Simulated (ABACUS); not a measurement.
KIO3: equation of state with PBE

Crystal: KIO3.

```xyz
5
Lattice="3.1698 1.8301 2.6414 -3.1698 1.8301 2.6414 0.0000 -3.6602 2.6414" Properties=species:S:1:pos:R:3 pbc="T T T"
I     0.0000    0.0000    3.9621
K     0.0000    0.0000    0.0737
O    -1.3852   -0.7997    3.1581
O     0.0000    1.5995    3.1581
O     1.3852   -0.7997    3.1581
```

```json
{"Program": "ABACUS 3.10.1", "Task": "equation of state", "Functional": "PBE", "Potentials or basis": "PseudoDojo NC SR 0.4.1 PBE standard", "Cutoff": "1143 eV", "Density cutoff": "4572 eV", "Basis": "plane waves", "k mesh": "6 × 6 × 6", "Occupations": "fermi-dirac, width 0.05 eV", "Spin": "no spin polarisation"}
```

The equilibrium volume is 20.04 Å³/atom (rough: see the caveat) and the bulk modulus at fixed shape and positions is 74 GPa (rough).

Energy against volume, from the lowest point:
```csv
volume (Å³/atom),energy (meV/atom)
17.284,112.11
17.652,79.88
18.020,53.85
18.387,33.38
18.755,17.92
19.123,6.94
19.491,0.00
```

All runs of the series together: 3.8 min on 4 threads of Intel(R) Xeon(R) Platinum 8259CL CPU @ 2.50GHz (Skylake/Cascade Lake) (shared host).

Caveat: the minimum lies near or beyond the end of the volumes run; the cell was scaled at fixed shape and fractional positions, which overstates the stiffness of a crystal with free parameters, most of all of layers and chains. Spin-orbit coupling is left out, which matters for the levels of I.
